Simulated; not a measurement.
## MgGa15P16: frames of a relaxation, Mg_Ga, charge +0, atoms relaxed at the host's cell

Level of theory: PBEsol, collinear spin, scalar-relativistic; plane waves to 420 eV (PAW set soft_2), k-mesh 2×2×2 shifted by half a step.

Positions in Å and forces in eV/Å; free energies count from the last frame.

```
32
Lattice="5.438 -5.438 5.438 -5.438 5.438 5.438 -5.438 -5.438 -5.438" Properties=species:S:1:pos:R:3:forces:R:3 pbc="T T T" step=1 dE=0.294eV
Mg   -2.719   -2.719    0.000    0.000    0.000    0.000
Ga    0.000   -2.719    2.719   -0.051    0.085   -0.051
Ga    2.719   -2.719    5.438    0.000    0.000    0.000
Ga   -5.438    0.000    0.000    0.051   -0.051   -0.085
Ga   -2.719    0.000    2.719    0.085   -0.051   -0.051
Ga   -5.438   -2.719   -2.719    0.051    0.085    0.051
Ga   -2.719   -2.719    5.438    0.000    0.000    0.000
Ga    0.000    0.000    5.438    0.051    0.051    0.085
Ga   -2.719   -5.438    2.719   -0.085    0.051   -0.051
Ga   -5.438    2.719    2.719   -0.051   -0.085    0.051
Ga    0.000   -5.438    0.000   -0.051    0.051   -0.085
Ga   -2.719    2.719    5.438    0.000    0.000    0.000
Ga    2.719   -5.438    2.719   -0.085   -0.051    0.051
Ga   -5.438   -2.719    2.719    0.051   -0.085   -0.051
Ga    0.000    0.000    0.000   -0.051   -0.051    0.085
Ga   -2.719   -5.438   -2.719    0.085    0.051    0.051
P    -1.360   -4.079   -1.360    0.738   -0.738   -0.738
P     1.360   -4.079    1.360    0.010    0.049   -0.049
P     4.079   -4.079    4.079   -0.049    0.010    0.049
P    -4.079   -1.360   -1.360   -0.738    0.738   -0.738
P    -1.360   -1.360    1.360    0.738    0.738    0.738
P    -4.079   -4.079   -4.079    0.049    0.049   -0.010
P    -1.360   -4.079    4.079   -0.049    0.049    0.010
P     1.360   -1.360    4.079    0.049   -0.010    0.049
P    -1.360   -6.798    1.360   -0.049   -0.010   -0.049
P    -4.079    1.360    1.360    0.049    0.010   -0.049
P    -4.079   -1.360    4.079    0.049   -0.049    0.010
P    -1.360    1.360    4.079   -0.010    0.049    0.049
P    -1.360   -1.360    6.798   -0.049   -0.049   -0.010
P    -4.079   -4.079    1.360   -0.738   -0.738    0.738
P    -4.079    4.079    4.079    0.010   -0.049    0.049
P    -6.798   -1.360    1.360   -0.010   -0.049   -0.049
```

```
32
Lattice="5.438 -5.438 5.438 -5.438 5.438 5.438 -5.438 -5.438 -5.438" Properties=species:S:1:pos:R:3:forces:R:3 pbc="T T T" step=2 dE=0.026eV
Mg   -2.719   -2.719    0.000    0.000    0.000    0.000
Ga    0.014   -2.710    2.734   -0.037    0.041   -0.037
Ga    2.719   -2.719    5.438    0.000    0.000    0.000
Ga   -5.453    0.014   -0.010    0.037   -0.037   -0.041
Ga   -2.710    0.014    2.734    0.041   -0.037   -0.037
Ga   -5.453   -2.710   -2.734    0.037    0.041    0.037
Ga   -2.719   -2.719    5.438    0.000    0.000    0.000
Ga   -0.014   -0.014    5.448    0.037    0.037    0.041
Ga   -2.729   -5.453    2.734   -0.041    0.037   -0.037
Ga   -5.424    2.710    2.705   -0.037   -0.041    0.037
Ga    0.014   -5.453   -0.010   -0.037    0.037   -0.041
Ga   -2.719    2.719    5.438    0.000    0.000    0.000
Ga    2.710   -5.424    2.705   -0.041   -0.037    0.037
Ga   -5.453   -2.729    2.734    0.037   -0.041   -0.037
Ga    0.014    0.014    0.010   -0.037   -0.037    0.041
Ga   -2.710   -5.453   -2.734    0.041    0.037    0.037
P    -1.311   -4.128   -1.408    0.207   -0.207   -0.207
P     1.350   -4.068    1.349    0.047    0.020   -0.020
P     4.068   -4.088    4.090   -0.020    0.047    0.020
P    -4.128   -1.311   -1.408   -0.207    0.207   -0.207
P    -1.311   -1.311    1.408    0.207    0.207    0.207
P    -4.068   -4.068   -4.069    0.020    0.020   -0.047
P    -1.370   -4.068    4.069   -0.020    0.020    0.047
P     1.370   -1.350    4.090    0.020   -0.047    0.020
P    -1.370   -6.789    1.349   -0.020   -0.047   -0.020
P    -4.068    1.350    1.349    0.020    0.047   -0.020
P    -4.068   -1.370    4.069    0.020   -0.020    0.047
P    -1.350    1.370    4.090   -0.047    0.020    0.020
P    -1.370   -1.370    6.807   -0.020   -0.020   -0.047
P    -4.128   -4.128    1.408   -0.207   -0.207    0.207
P    -4.088    4.068    4.090    0.047   -0.020    0.020
P    -6.789   -1.370    1.349   -0.047   -0.020   -0.020
```

```
32
Lattice="5.438 -5.438 5.438 -5.438 5.438 5.438 -5.438 -5.438 -5.438" Properties=species:S:1:pos:R:3:forces:R:3 pbc="T T T" step=4 dE=0.000eV
Mg   -2.719   -2.719    0.000    0.000    0.000    0.000
Ga    0.016   -2.709    2.735    0.002    0.000    0.002
Ga    2.719   -2.719    5.438    0.000    0.000    0.000
Ga   -5.455    0.016   -0.010   -0.002    0.002    0.000
Ga   -2.709    0.016    2.735    0.000    0.002    0.002
Ga   -5.455   -2.709   -2.735   -0.002    0.000   -0.002
Ga   -2.719   -2.719    5.438    0.000    0.000    0.000
Ga   -0.016   -0.016    5.449   -0.002   -0.002    0.000
Ga   -2.730   -5.455    2.735    0.000   -0.002    0.002
Ga   -5.422    2.709    2.703    0.002    0.000   -0.002
Ga    0.016   -5.455   -0.010    0.002   -0.002    0.000
Ga   -2.719    2.719    5.438    0.000    0.000    0.000
Ga    2.709   -5.422    2.703    0.000    0.002   -0.002
Ga   -5.455   -2.730    2.735   -0.002    0.000    0.002
Ga    0.016    0.016    0.010    0.002    0.002    0.000
Ga   -2.709   -5.455   -2.735    0.000   -0.002   -0.002
P    -1.290   -4.148   -1.429   -0.001    0.001    0.001
P     1.353   -4.065    1.346    0.005   -0.001    0.001
P     4.065   -4.086    4.093    0.001    0.005   -0.001
P    -4.148   -1.290   -1.429    0.001   -0.001    0.001
P    -1.290   -1.290    1.429   -0.001   -0.001   -0.001
P    -4.065   -4.065   -4.072   -0.001   -0.001   -0.005
P    -1.374   -4.065    4.072    0.001   -0.001    0.005
P     1.374   -1.353    4.093   -0.001   -0.005   -0.001
P    -1.374   -6.791    1.346    0.001   -0.005    0.001
P    -4.065    1.353    1.346   -0.001    0.005    0.001
P    -4.065   -1.374    4.072   -0.001    0.001    0.005
P    -1.353    1.374    4.093   -0.005   -0.001   -0.001
P    -1.374   -1.374    6.805    0.001    0.001   -0.005
P    -4.148   -4.148    1.429    0.001    0.001   -0.001
P    -4.086    4.065    4.093    0.005    0.001   -0.001
P    -6.791   -1.374    1.346   -0.005    0.001    0.001
```

Caveats: a carrier lies in a band of the host or at its edge, so the energy may hold band filling.

Cost: 5 timed runs behind this took 1.3 to 43 s of wall time each (median 4.2 s), on 8 threads of Arm Neoverse V2. Among them: PBEsol cell relaxation (2 atoms), 1.8 s; PBEsol single point (32 atoms), 4.2 s; PBEsol phonon run, 5.6 s; PBEsol relaxation (32 atoms), 43 s. Launch command: `dft run input.yaml --threads 8 --pin off --max-ram 16384MiB --backend cpu --events-out ev --progress --plain --runs-dir out`. The times give a sense of scale, and aren't a controlled comparison. The machines were shared with other jobs. The program was a development build.
